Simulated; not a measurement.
# RbFe2As2 (I4/mmm): settings compared

The runs below take RbFe2As2 through relaxation of cell and atoms, with LDA, PBE, PBEsol.

All numbers are computed with an electronic-structure code; they aren't measurements. Logs are shortened: lines on timing, memory, paths and dates and some standing lists are left out, and cuts for length are marked.

## 1. Starting point

It takes space group I4/mmm (No. 139, tetragonal). The conventional cell has a = 3.638 Å, b = 3.638 Å, c = 15.423 Å, α = 90.00°, β = 90.00°, γ = 90.00°. Rb (site symmetry 4/mmm) is surrounded by 8 As at 3.46 Å and 4 Rb at 3.64 Å. Around As (site symmetry 4mm) lie 4 Fe at 2.38 Å. Fe (site symmetry -4m2) is surrounded by 4 As at 2.38 Å and 4 Fe at 2.57 Å.

The cell is a database's computed one.

## 2. Relaxation of cell and atoms, LDA, collinear spin, ferromagnetic start

File input.yaml:

```yaml
crystal:
  lattice:
    - [-1.81905672, 1.81905672, 7.71132188]
    - [1.81905672, -1.81905672, 7.71132188]
    - [1.81905672, 1.81905672, -7.71132188]
  atoms:
    - { symbol: Rb, position: [0.0, 0.0, 0.0] }
    - { symbol: As, position: [0.65047479, 0.65047479, 0.0] }
    - { symbol: As, position: [0.34952521, 0.34952521, 0.0] }
    - { symbol: Fe, position: [0.25, 0.75, 0.5], spin: 3.0 }
    - { symbol: Fe, position: [0.75, 0.25, 0.5], spin: 3.0 }
hamiltonian:
  xc: lda
  pseudopotentials: { kind: paw }
magnetization:
  spin_polarized: true
kpoints:
  mp_grid: { grid: [7, 7, 7] }
scf:
  occupations: { method: fermi_dirac, width: 0.05 }
output:
  forces: true
  stress: true
  eigenvalues: true
relax:
  f_tol: 0.01
  max_steps: 40
  cell: { stress_tol: 0.05 }
```

Potentials or basis: built-in PAW.

On the command line:

```bash
> dft run input.yaml --threads 2 --pin off --max-ram 5632MiB --backend cpu --events-out ev --progress --plain --runs-dir out
```

The log of the run:

```text
Warning: RAYON_NUM_THREADS=2 ignored (pool sized by the plan → 2); use --threads N
basis.fft_grid_basis auto: the FFT boxes are laid along the combinations [[1, 0, 1], [0, 1, 1], [0, 0, 1]] of the cell's own vectors, 3.638, 3.638 and 8.129 Å long. The dense box has 25×25×60 points. Along the cell's own vectors, as sized, it would have 60×60×60, 5.76 times as many. Of the 16 symmetry operations that the crystal satisfies within crystal.symmetry.tolerance (time reversal apart; of a slab, those that keep its plane) the dense box along the cell's own vectors carries 16, and the one as laid loses 12 of those. basis.fft_grid_basis: typed keeps the cell's own vectors: state it where this run's energies or levels are differenced outside the engine with another run's, or held beside a run that keeps those vectors.
Engine: dft, x86_64-unknown-linux-gnu
Pseudopotentials: kind: paw
Pseudopotential: Rb, paw, valence charge 9, recommended cutoff 420 eV (normal), Rb.paw
Pseudopotential: As, paw, valence charge 15, recommended cutoff 420 eV (normal), As.paw
Pseudopotential: Fe, paw, valence charge 16, recommended cutoff 420 eV (normal), Fe.paw
Functional definition: SPW92
  exchange = slater_x
  correlation = pw_c
Crystal: 5 atoms, lattice volume = 102.066 Å³
Basis set: ecut = 420 eV, 1973 PW (Γ), FFT grids on a1+a3, a2+a3, a3
Bands: 47, of which v1, the nominal top of the filled ones, is band 36 counted from 1 (35 counted from 0)
Symmetry: 16 space group operations
Space group: I4/mmm (ITA 139), of the structure as read, at distance tolerance 4.7e-5 Å
Magnetic group: BNS 139.531 (UNI 1191), of the structure as read, at distance tolerance 4.7e-5 Å
k-points: 40 of 343
Non-local potential: Rb, projectors of the file, l = 0: 3, l = 1: 2, l = 2: 2
Non-local potential: As, projectors of the file, l = 0: 2, l = 1: 2, l = 2: 3, l = 3: 1
Non-local potential: Fe, projectors of the file, l = 0: 3, l = 1: 2, l = 2: 3, l = 3: 1
PAW form: soft (Blöchl's): semilocal exchange-correlation on the pseudo side does not see the compensation charge
PAW frozen core: Rb, regenerated for the run's functional, and the local potential with it (the file was generated under x = pbe(κ = 0.804, μ = 0.2195149727645171), c = pbe(β = 0.06672455060314922))
PAW frozen core: As, regenerated for the run's functional, and the local potential with it (the file was generated under x = pbe(κ = 0.804, μ = 0.2195149727645171), c = pbe(β = 0.06672455060314922))
PAW frozen core: Fe, regenerated for the run's functional, and the local potential with it (the file was generated under x = pbe(κ = 0.804, μ = 0.2195149727645171), c = pbe(β = 0.06672455060314922))
PAW one-centre angular grid: Rb, 110 points (default); XC on 64 Gauss nodes
PAW one-centre angular grid: As, 590 points (default); XC on 64 Gauss nodes
PAW one-centre angular grid: Fe, 590 points (default); XC on 64 Gauss nodes
Initial density: superposition of atomic densities (chi_scale 0.1, normalization cell, long waves kept (reshape's long-wave potential 0.15 eV rms))
Starting moments: Σ|m| = 6 μB on 2 of 5 sites
Initial wavefunctions: pseudopotential atomic-orbital guess
Functional: x = slater, c = lda
SCF iter   1: F=—  HF=-21557.907305 eV  |F-HF|=—  |Δ(HF+E_count)|=         —  Δρ=2.96e-2 (↑2.96e-2 ↓2.19e-2)  dr2=2.50e0  dr2_m=2.17e-1  M=4.852 μB ∫|m|=5.360 μB  β_m=0.30  ethr=3.10e-3  ⟨swp⟩=6.6  Hψ=14305  notcnv=0  defer=7
Mixer restart at iter 1: flushing history
preconditioner: auto → Kerker (q_TF=auto, 2.568 Å⁻¹)  [metal: Δε(μ)=0.007 eV  Ē_g=9.269 eV  σ=0.050 eV  W_gap=0.04  n_scr=26 (ndim 8)  ℏωp=21.1 eV  f_vac=0.002  D(μ)=5.27/eV (n_scr^D=50)]
spin=Collinear: Kerker preconditioning applied to the charge; magnetization (m = ρ↑ − ρ↓) channel mixes plain (no charge-response kernel on spin).
SCF iter   2: F=—  HF=-21557.816668 eV  |F-HF|=—  |Δ(HF+E_count)|=   9.06e-2  Δρ=1.97e-2 (↑1.90e-2 ↓1.97e-2)  dr2=1.31e0  dr2_m=1.82e-1  M=4.616 μB ∫|m|=5.191 μB  β_m=0.57  ethr=3.10e-3  ⟨swp⟩=2.0  Hψ=4971  notcnv=0  defer=278
SCF iter   3: F=—  HF=-21558.926996 eV  |F-HF|=—  |Δ(HF+E_count)|=    1.11e0  Δρ=2.17e-2 (↑2.17e-2 ↓1.83e-2)  dr2=3.76e-1  dr2_m=3.21e-1  M=3.949 μB ∫|m|=4.680 μB  β_m=0.79  ethr=1.84e-3  ⟨swp⟩=3.0  Hψ=5791  notcnv=0  defer=286
SCF iter   4: F=—  HF=-21559.226829 eV  |F-HF|=—  |Δ(HF+E_count)|=   3.00e-1  Δρ=2.32e-2 (↑1.11e-2 ↓2.32e-2)  dr2=4.00e-1  dr2_m=2.60e-1  M=3.346 μB ∫|m|=4.182 μB  β_m=0.17  ethr=5.30e-4  ⟨swp⟩=3.6  Hψ=7098  notcnv=0  defer=253
[... 123 lines left out ...]
SCF iter  12: F=-21559.881687 eV  HF=-21559.881687 eV  |F-HF|=5.09e-11  |Δ(HF+E_count)|=  3.64e-12  Δρ=1.09e-7 (↑8.40e-8 ↓1.09e-7)  dr2=4.86e-11  dr2_m=1.62e-13  M=1.208 μB ∫|m|=1.591 μB  ethr=1.00e-12  ⟨swp⟩=3.0  Hψ=11518  notcnv=0
SCF 7 converged in 12 iterations: F = -21559.881687 eV  dr2 = 4.86e-11
relax step   7: F+E_penalty+E_count = -21559.88168654 eV  Δ(F+E_penalty+E_count) = +1.275e-3 eV  max|allowed force component| = 5.226e-4 eV/Å  Δτ_max = 0.0000 Å  P = -0.004 GPa  Ω = 95.050 Å³  stress off target by 2.97e-2 GPa  SCF on the basis re-selected at this cell (its energy is not comparable with the rows above)  (12 SCF iters)
basis re-selected at this cell: Δ(F+E_penalty+E_count) = +1.275e-3 eV, ΔP = -0.008 GPa vs the last step (what re-selecting the basis moved, of the pressure what is left beyond the Pulay correction that the steps carried, after the strain that the cell walked since its last selection, with what the two solves' SCF thresholds leave and, on support functions, any second-order correction that the steps lacked; it is no measure of the basis error at this ecutwfc). The dense FFT grid was sized anew with the basis: this SCF ran on 25×25×54 points, the steps before it on 25×25×60, so part of this shift can come from that change (see relax.cell in the input reference). This SCF's stress stands 2.97e-2 GPa from its target on what of the cell is left free (relax.cell.stress_tol is 5.00e-2 GPa) and its largest allowed force component is 5.23e-4 eV/Å (relax.f_tol is 1.00e-2 eV/Å): within both
SCF converged after 12 iterations
Magnetization: 1.2085 μB (36.1042 up, 34.8958 down)
Absolute magnetization: 1.5890 μB (∫|ρ↑−ρ↓|, with the PAW one-centre terms)
Spin contamination: 0.0277 ħ² per cell (⟨S²⟩ above its minimum at these occupations)
Per-site moments (μB) at R_I (Å): [(-0.010379935810875672, 1.3974593890912266), (-0.037044859618129644, 0.9411636666753483), (-0.037044859618129936, 0.9411636666753483), (0.6684808934948064, 0.9411636666753483), (0.6684808934948063, 0.9411636666753483)]
Free energy (F): -21559.881687 eV
Harris-Foulkes:  -21559.881687 eV  (|F-HF|=5.09e-11)
Internal energy: -21559.846499 eV  (E = F + TS)
E sigma→0 (E₀):  -21559.864093 eV
Entropy (-TS):   -0.035187 eV (-7.037 meV/atom)
Fermi energy:    11.274909 eV
--- Per-component energies (eV) ---
  E_band       = -1096.229228
  E_kinetic    = 1119.342383
  E_local      = -13257.189222  (includes V_loc(G=0)·N_el)
  E_nonlocal   = -710.340746
  E_hartree    = 6271.140878
  E_xc         = -526.686635
  E_vxc        = -605.847832  (∫ρ·V_xc dr)
  E_paw        = -8642.690766  (= ΣΔE_a)
  E_vpaw       = -184.476479  (= ΣTr[D̂ρ^β])
  E_aug_tail   = 0.001714  (compensation charges beyond the density's cutoff)
  E_ewald      = -5818.648896
  E_core_change = 5.224791  (= ΣΔE_core)
  E_smearing   = -0.035187  (= −TS)
  E_closure    = 0.000000  (closes the sum)
  Σ components = -21559.881687   (vs F -21559.881687, Δ=0.00e0)
--- Forces (eV/Å), atoms counted from 1 ---
  atom   1  Rb     0.00000000     0.00000000     0.00000000
  atom   2  As     0.00000000     0.00000000    -0.00052260
  atom   3  As    -0.00000000    -0.00000000     0.00052260
  atom   4  Fe     0.00000000     0.00000000     0.00000000
  atom   5  Fe     0.00000000     0.00000000     0.00000000
  max |Σ_I F_I| component: 2.55e-18 eV/Å
--- Stress (GPa, compression-positive) ---
        0.008737       0.000000       0.000000
        0.000000       0.008737       0.000000
        0.000000       0.000000      -0.029710
  P = ⅓ Tr σ = -0.0041 GPa (-0.041 kbar)
--- Band table (eV; the first three rows and the last of 80) ---
  k-point 0 ↑: bands = ["-74.9677", "-74.9276", "-41.5951", "-41.5951", "-41.4272", "-41.4272", "-41.3035", "-41.2627", "-23.9765", "-23.9721", "-23.9559", "-23.9553", "-23.9553", "-23.9546", "-23.9545", "-23.9545", "-23.9319", "-23.9317", "-16.0295", "-1.2020", "-0.9014", "0.1917", "0.1917", "1.0336", "6.2274", "7.0499", "7.7798", "7.7798", "8.3631", "9.3077", "9.3077", "10.2798", "10.4801", "11.1064", "11.5503", "11.5503", "12.0237", "13.0652", "14.4372", "14.7196", "14.7196", "14.8866", "15.7564", "17.1588", "17.7709", "18.4025", "18.4025"]
  k-point 1 ↑: bands = ["-74.9639", "-74.9313", "-41.5995", "-41.5606", "-41.4635", "-41.4241", "-41.2995", "-41.2663", "-23.9751", "-23.9716", "-23.9561", "-23.9561", "-23.9554", "-23.9552", "-23.9551", "-23.9546", "-23.9313", "-23.9312", "-15.9991", "-1.0131", "-0.7032", "0.0307", "0.1268", "0.9339", "6.6728", "7.2614", "7.3536", "7.9293", "8.4900", "8.5980", "9.1570", "10.4033", "10.4374", "10.7878", "10.8703", "10.9213", "12.3562", "13.2096", "13.2380", "13.4324", "15.8436", "15.9848", "16.9417", "17.6723", "18.0730", "18.9937", "19.1908"]
  k-point 2 ↑: bands = ["-74.9552", "-74.9396", "-41.6093", "-41.5445", "-41.4826", "-41.4170", "-41.2904", "-41.2746", "-23.9721", "-23.9704", "-23.9579", "-23.9574", "-23.9565", "-23.9560", "-23.9551", "-23.9548", "-23.9302", "-23.9300", "-15.9315", "-0.7462", "-0.3089", "-0.2486", "0.3086", "0.7527", "6.4924", "7.0800", "7.7669", "7.8704", "8.2755", "8.8173", "9.0409", "9.8570", "9.8696", "10.1081", "10.4669", "10.7045", "12.0235", "12.4266", "12.6907", "13.0517", "16.1937", "16.5038", "16.6915", "16.7123", "17.3762", "17.5843", "20.5971"]
  k-point 39 ↓: bands = ["-74.2163", "-74.1792", "-40.8401", "-40.8394", "-40.6837", "-40.6830", "-40.6231", "-40.5851", "-23.9858", "-23.9818", "-23.9675", "-23.9663", "-23.9659", "-23.9655", "-23.9652", "-23.9647", "-23.9426", "-23.9424", "-16.0202", "-1.4531", "-0.2689", "0.2037", "0.3128", "0.4659", "6.9201", "7.0533", "7.9490", "8.1294", "8.9487", "9.0647", "9.4686", "10.7756", "11.1482", "11.3436", "11.7616", "11.7800", "12.0790", "12.8959", "14.0265", "14.7168", "15.0021", "16.6737", "16.7827", "16.9546", "18.7699", "18.8516", "19.4363"]
--- Relaxed structure (6 steps of the walk, 6 accepted, 1 SCFs on fresh bases) ---
  F+E_penalty+E_count = -21559.88168654 eV   max|allowed force component| = 5.226e-4 eV/Å   (the final SCF, on the basis selected at the relaxed cell)
  cell:  # Å, volume = 95.0498 Å³
    - [-1.8288347871042683, 1.8288347871042683, 7.1046448656340315]
    - [1.8288347871042683, -1.8288347871042683, 7.1046448656340315]
    - [1.8288347871042683, 1.8288347871042683, -7.1046448656340315]
  atoms:
    - { symbol: Rb, position: [-1.2653886978414417e-20, -1.2653886978409796e-20, 5.427789329324227e-33] }
    - { symbol: As, position: [0.6539908179086736, 0.6539908179086736, 1.9604237405842102e-33] }
    - { symbol: As, position: [0.34600918209132636, 0.34600918209132636, 2.2484590016739522e-33] }
    - { symbol: Fe, position: [0.24999999999999997, 0.7500000000000001, 0.5000000000000001] }
    - { symbol: Fe, position: [0.7500000000000001, 0.24999999999999997, 0.5000000000000001] }
```

Wall time 30 s (2 threads of AMD EPYC 9R45 (Zen 5), shared host); peak memory 0.64 GiB.

Results:

```
Free energy                            : -21559.8817 eV
Relaxed volume                         : 19.01 Å³/atom
Relaxed cell                           : a = 7.561 Å, b = 7.561 Å, c = 7.561 Å, α = 152.00°, β = 152.00°, γ = 40.01°
Space group after relaxing (to 0.05 Å) : I4/mmm (No. 139)
Energy gained by relaxing              : 64.6 meV/atom
Ionic steps                            : 7
Pressure after relaxing                : 0.0 GPa
Band gap on the k mesh                 : none (metal or under the smearing width)
Net moment                             : 1.21 μB per cell
Absolute moment                        : 1.59 μB per cell
Site moments                           : Rb -0.01; As -0.04; Fe +0.67 μB
```

The path:
| step | energy change (eV) | largest force (eV/Å) | volume (Å³) |
| --- | --- | --- | --- |
| 1 | 0.0000 | 1.4728 | 102.07 |
| 2 | -0.2443 | 0.7127 | 96.92 |
| 3 | -0.3134 | 0.0179 | 93.77 |
| 4 | -0.3223 | 0.0541 | 94.95 |
| 5 | -0.3243 | 0.0075 | 95.05 |
| 6 | -0.3243 | 0.0002 | 95.05 |
| 7 | -0.3230 | 0.0005 | 95.05 |

Final structure:
```xyz
5
Lattice="-1.8288 1.8288 7.1046 1.8288 -1.8288 7.1046 1.8288 1.8288 -7.1046" Properties=species:S:1:pos:R:3 pbc="T T T"
Rb    0.0000    0.0000    0.0000
As    0.0000    0.0000    9.2927
As    0.0000    0.0000    4.9165
Fe    1.8288    0.0000    3.5523
Fe    0.0000    1.8288    3.5523
```

Levels at points of the mesh, in eV from the Fermi level:
Spin up:
```tsv
k point	band 34	band 35	band 36	band 37	band 38	band 39
(0.00, 0.00, 0.00)	-0.17	0.28	0.28	0.75	1.79	3.16
```
Spin down:
| k point | band 33 | band 34 | band 35 | band 36 | band 37 | band 38 |
| --- | --- | --- | --- | --- | --- | --- |
| (0.00, 0.00, 0.00) | -0.36 | 0.63 | 0.75 | 0.75 | 1.32 | 1.89 |

Caveat: the plane-wave basis is chosen anew once the cell has moved, so the energies of steps on either side of that aren't comparable; only a ferromagnetic start was run, and an antiferromagnetic order may lie lower in energy; the PAW data sets come from PBE, with cores solved anew for the run's functional, which leaves a small shift of forces and pressure.

## 3. Relaxation of cell and atoms, PBE, collinear spin, ferromagnetic start

input.yaml: that of step 2 with these lines changed.

```diff
@@ -12,3 +12,3 @@
 hamiltonian:
-  xc: lda
+  xc: pbe
   pseudopotentials: { kind: paw }
```

Potentials or basis: built-in PAW.

On the command line:

```bash
> dft run input.yaml --threads 2 --pin off --max-ram 5632MiB --backend cpu --events-out ev --progress --plain --runs-dir out
```

The log of the run:

```text
Warning: RAYON_NUM_THREADS=2 ignored (pool sized by the plan → 2); use --threads N
basis.fft_grid_basis auto: the FFT boxes are laid along the combinations [[1, 0, 1], [0, 1, 1], [0, 0, 1]] of the cell's own vectors, 3.638, 3.638 and 8.129 Å long. The dense box has 25×25×60 points. Along the cell's own vectors, as sized, it would have 60×60×60, 5.76 times as many. Of the 16 symmetry operations that the crystal satisfies within crystal.symmetry.tolerance (time reversal apart; of a slab, those that keep its plane) the dense box along the cell's own vectors carries 16, and the one as laid loses 12 of those. basis.fft_grid_basis: typed keeps the cell's own vectors: state it where this run's energies or levels are differenced outside the engine with another run's, or held beside a run that keeps those vectors.
Engine: dft, x86_64-unknown-linux-gnu
Pseudopotentials: kind: paw
Pseudopotential: Rb, paw, valence charge 9, recommended cutoff 420 eV (normal), Rb.paw
Pseudopotential: As, paw, valence charge 15, recommended cutoff 420 eV (normal), As.paw
Pseudopotential: Fe, paw, valence charge 16, recommended cutoff 420 eV (normal), Fe.paw
Functional definition: PBE
  parameter kappa = 0.804
[... 195 lines left out ...]
  k-point 39 ↓: bands = ["-75.7492", "-75.7225", "-41.9596", "-41.9591", "-41.8383", "-41.8377", "-41.7485", "-41.7200", "-24.8127", "-24.8101", "-24.7993", "-24.7986", "-24.7930", "-24.7928", "-24.7928", "-24.7925", "-24.7728", "-24.7727", "-17.2250", "-2.0826", "-1.3127", "-1.0556", "-0.8130", "-0.4295", "6.2155", "6.3542", "7.3290", "7.5459", "8.2557", "8.2692", "8.6638", "9.9967", "10.2644", "10.3090", "10.9610", "11.0259", "11.2426", "11.8709", "12.9548", "13.5991", "14.1643", "15.3002", "15.4713", "15.5774", "17.5868", "17.7016", "17.9110"]
--- Relaxed structure (6 steps of the walk, 6 accepted, 1 SCFs on fresh bases) ---
  F+E_penalty+E_count = -21941.99530797 eV   max|allowed force component| = 2.215e-4 eV/Å   (the final SCF, on the basis selected at the relaxed cell)
  cell:  # Å, volume = 104.2871 Å³
    - [-1.8685340444048963, 1.8685340444048963, 7.467388988800996]
    - [1.8685340444048963, -1.8685340444048963, 7.467388988800996]
    - [1.8685340444048963, 1.8685340444048963, -7.467388988800996]
  atoms:
    - { symbol: Rb, position: [-3.374369860910487e-20, -3.3743698609103137e-20, 3.018435786227977e-33] }
    - { symbol: As, position: [0.6552137178853735, 0.6552137178853735, -3.4585884613417383e-34] }
    - { symbol: As, position: [0.34478628211462636, 0.34478628211462636, -3.769389706207707e-34] }
    - { symbol: Fe, position: [0.24999999999999997, 0.75, 0.49999999999999994] }
    - { symbol: Fe, position: [0.75, 0.24999999999999997, 0.49999999999999994] }
```

Wall time 31 s (2 threads of AMD EPYC 9R45 (Zen 5), shared host); peak memory 0.67 GiB.

What came out:

```
Free energy                            : -21941.9953 eV
Relaxed volume                         : 20.86 Å³/atom
Relaxed cell                           : a = 7.921 Å, b = 7.921 Å, c = 7.921 Å, α = 152.71°, β = 152.71°, γ = 38.97°
Space group after relaxing (to 0.05 Å) : I4/mmm (No. 139)
Energy gained by relaxing              : 14.9 meV/atom
Ionic steps                            : 7
Pressure after relaxing                : 0.0 GPa
Band gap on the k mesh                 : none (metal or under the smearing width)
Net moment                             : 1.67 μB per cell
Absolute moment                        : 2.33 μB per cell
Site moments                           : Rb -0.01; As -0.07; Fe +0.97 μB
```

Step by step:
| step | energy change (eV) | largest force (eV/Å) | volume (Å³) |
| --- | --- | --- | --- |
| 1 | 0.0000 | 0.5100 | 102.07 |
| 2 | -0.0423 | 0.3400 | 104.02 |
| 3 | -0.0697 | 0.1683 | 104.65 |
| 4 | -0.0733 | 0.0129 | 104.73 |
| 5 | -0.0737 | 0.0011 | 104.39 |
| 6 | -0.0737 | 0.0003 | 104.29 |
| 7 | -0.0746 | 0.0002 | 104.29 |

Final structure:
```
Rb As Fe
1.0
    -1.86853    1.86853    7.46739
     1.86853   -1.86853    7.46739
     1.86853    1.86853   -7.46739
Rb As Fe
1 2 2
Direct
  0.00000 0.00000 0.00000
  0.65521 0.65521 0.00000
  0.34479 0.34479 0.00000
  0.25000 0.75000 0.50000
  0.75000 0.25000 0.50000
```

Levels at points of the mesh, in eV from the Fermi level:
Spin up:
```csv
k point,band 34,band 35,band 36,band 37,band 38,band 39
"(0.00, 0.00, 0.00)",-0.66,0.00,0.00,0.38,1.28,2.91
```
Spin down:
| k point | band 30 | band 31 | band 32 | band 33 | band 34 | band 35 | band 36 | band 37 | band 38 | band 39 |
| --- | --- | --- | --- | --- | --- | --- | --- | --- | --- | --- |
| (0.00, 0.00, 0.00) | -1.75 | -1.75 | -0.75 | -0.41 | 0.69 | 0.78 | 0.78 | 1.09 | 1.45 | 2.95 |

Caveat: the plane-wave basis is chosen anew once the cell has moved, so the energies of steps on either side of that aren't comparable; only a ferromagnetic start was run, and an antiferromagnetic order may lie lower in energy.

(Part 1 of 2 ends here.)
